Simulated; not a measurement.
## Ta2H under strains and displacements

Computed with DFT PBE, scalar-relativistic, plane waves, PAW.

Cutoff 420 eV; k points 16×16×10 on the computed 3-atom cell (Γ-centred); Gaussian smearing, width 0.10 eV; no spin polarisation.

Reference cell:

```
CELL_PARAMETERS angstrom
1.72050 -2.37147 0.00000
1.72050 2.37147 0.00000
0.00000 0.00000 4.75857
ATOMIC_POSITIONS crystal
Ta 0.00000 0.50000 0.26457
Ta 0.50000 0.00000 0.73543
H 0.00000 0.00000 0.00000
```

Each variant moves atoms of this cell by the vectors given, if any (Å), and then applies a symmetric strain (tensor components, Cartesian axes). The reference cell isn't relaxed at this level. Energies are per atom at zero smearing, counted from the lowest variant. Pressure is positive in compression.

1. strain (xx yy zz yz xz xy, %) -0.29 4.23 -7.03 0.00 0.00 0.00; moves: Ta1 (0.000, 0.000, -0.306); Ta2 (0.000, 0.000, 0.306)
2. strain (xx yy zz yz xz xy, %) 2.90 1.68 1.12 0.00 0.43 0.00; moves: Ta1 (0.069, -0.014, -0.004); Ta2 (-0.069, -0.014, 0.004); H3 (0.000, 0.028, 0.000)
3. strain (xx yy zz yz xz xy, %) -1.03 -2.60 -1.18 0.00 0.00 -0.35; moves: Ta1 (0.000, 0.000, 0.093); Ta2 (0.000, 0.000, 0.249); H3 (0.000, 0.000, -0.342)
4. strain (xx yy zz yz xz xy, %) 1.45 0.67 -1.94 0.00 0.00 0.00; moves: Ta1 (0.000, 0.000, 0.184); Ta2 (0.000, 0.000, -0.184)

```tsv
result	ΔE (meV/atom)	P (GPa)	largest force (eV/Å)
A	762.6	39.43	8.83
B	271.7	15.64	5.38
C	0.0	-7.82	0.91
D	404.5	23.48	4.50
```

Task: Which variant gave which result?

Result: A is 1, B is 4, C is 2, D is 3.

Spin–orbit coupling is left out, which can shift energies with elements as heavy as these.

Timing: 4 timed runs behind this (PBE single point; inputs of 3 atoms) took 23 to 53 s of wall time each, on one thread (processor not recorded). The program was a development build.
